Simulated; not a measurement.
**Compressing SbPd**

Method: DFT r2SCAN, scalar-relativistic, plane waves, PAW. Settings: 500 eV cutoff, 12×12×8 k-mesh, Gaussian smearing of 0.10 eV, no spin polarisation.

Starting point, cell and atoms relaxed:

```xyz
4
Lattice="4.1098 0.0000 0.0000 -2.0549 3.5592 0.0000 0.0000 0.0000 5.6375" Properties=species:S:1:pos:R:3 pbc="T T T"
Sb    0.0000    2.3728    1.4094
Sb    2.0549    1.1864    4.2281
Pd    0.0000    0.0000    0.0000
Pd    0.0000    0.0000    2.8188
```

Cell and atoms are relaxed at each pressure within the symmetry of the start, at zero temperature, so transitions that lower the symmetry aren't seen. The k-mesh given is that at zero pressure and may differ at others. a, b and c are the lengths of the cell vectors above.

```csv
P (GPa),V (Å³/atom),V/V0,a (Å),b (Å),c (Å)
-2,21.00,1.018,4.134,4.134,5.674
0,20.62,1.000,4.110,4.110,5.638
2,20.28,0.984,4.088,4.088,5.605
5,19.82,0.962,4.057,4.057,5.562
10,19.18,0.930,4.013,4.013,5.500
20,18.18,0.882,3.942,3.942,5.405
40,16.79,0.814,3.836,3.836,5.270
```

Question: What bulk modulus and pressure derivative fit these points?

Answer: A third-order Birch–Murnaghan fit gives B0 = 115 GPa and B0' = 5.1.

Run times: 7 of the runs behind this (inputs of 4 atoms) took 2.1 to 3.8 min of wall time each (median 2.9 min), on one thread of Arm Neoverse V1. For example: r2SCAN cell relaxation, 3.8 min. The hosts were shared, so the times are rough. The program was a development build.
